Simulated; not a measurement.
NaMgF$_{3}$: energy along a strain

NaMgF$_{3}$, Pm-3m, a = 3.951 Å (as given, not relaxed at this level: 0.2 GPa). The structure is a Materials Project entry; whether it is the stable form wasn't checked. The program: PBE, PAW, 420 eV, Γ-centred 6×6×6 mesh on 5 atoms, Gaussian smearing 0.05 eV; no spin polarisation. Cell vectors (Å): 3.951 0.000 0.000; 0.000 3.951 0.000; 0.000 0.000 3.951. The cell is strained by x per cent times the pattern (0 0 1 0 0 0) in the order xx yy zz yz xz xy (engineering shears), with fractional coordinates held. y is the free energy over the start, V0 = 12.334 Å³/atom.

```
x (%) y (meV/atom)
-2.00             ?
-1.50          1.56
-1.00          0.72
-0.50          0.21
 0.00          0.00
 0.50          0.06
 1.00          0.33
 1.50          0.90
 1.75          1.24
 2.00          1.67
```

Question: Fit y = c1 x + c2 x² + c3 x³ to the other rows, get the stiffness along the pattern, and predict the missing energy.

Answer: Least squares on the rows shown. y = −0.1701 x + 0.5434 x² − 0.02159 x³. The clamped-ion stiffness p·C·p = 2 × 5.434 eV × 160.2 / 12.334 Å³ = 141 GPa, which is C33 in these axes (C11 of the cubic crystal); c1 is there for the stress left in the start, which by itself gives a slope of -0.17 meV/atom per %. At x = -2.00 the fit asked for gives 2.69 meV/atom. The run gave 2.69 meV/atom, the same to the digits shown.

Symmetry holds off the tilts and polar distortions that many cubic perovskites undergo.

Time and hardware: 10 of the runs behind this (PBE single point; inputs of 5 atoms) needed 1.6 to 2.9 s of wall time each (median 2.8 s), on one thread (processor not recorded). The program was a development build.
